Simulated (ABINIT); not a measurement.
AlIr in ABINIT: the effect of target pressure

AlIr:

```
CELL_PARAMETERS angstrom
2.99455 0.00000 0.00000
0.00000 2.99455 0.00000
0.00000 0.00000 2.99455
ATOMIC_POSITIONS crystal
Ir 0.50000 0.50000 0.50000
Al 0.00000 0.00000 0.00000
```

The cell comes from a database or a generator and needn't be the stable form of this composition.

Alike in all runs:

```yaml
Program: ABINIT 10.8.3 (patched build)
Task: relaxation of cell and atoms
Functional: PBEsol
Potentials_or_basis: JTH PAW PBE v2.0
Cutoff: 435 eV
k_mesh: 9 × 9 × 9
Occupations: fermi-dirac, width 0.05 eV
Spin: no spin polarisation
```

Each run relaxes the cell or the atoms first.

```csv
target pressure,relaxed volume (Å³/atom)
0 GPa,13.39
10 GPa,?
20 GPa,12.50
```

**Question.** What does the run with target pressure 10 GPa give?

**Answer.** Relaxed volume 12.90 Å³/atom.

Caveats: the PAW data sets were made with another functional, which shifts forces and pressure a little.

Timing: 3 timed runs behind this (PBEsol cell relaxation; inputs of 2 atoms) needed 26 to 39 s of wall time each, on one thread of Intel Xeon Platinum 8488C (Sapphire Rapids). Launch command: `abinit run.abi > log 2>&1`. The hosts were shared with other jobs, which can slow a run.
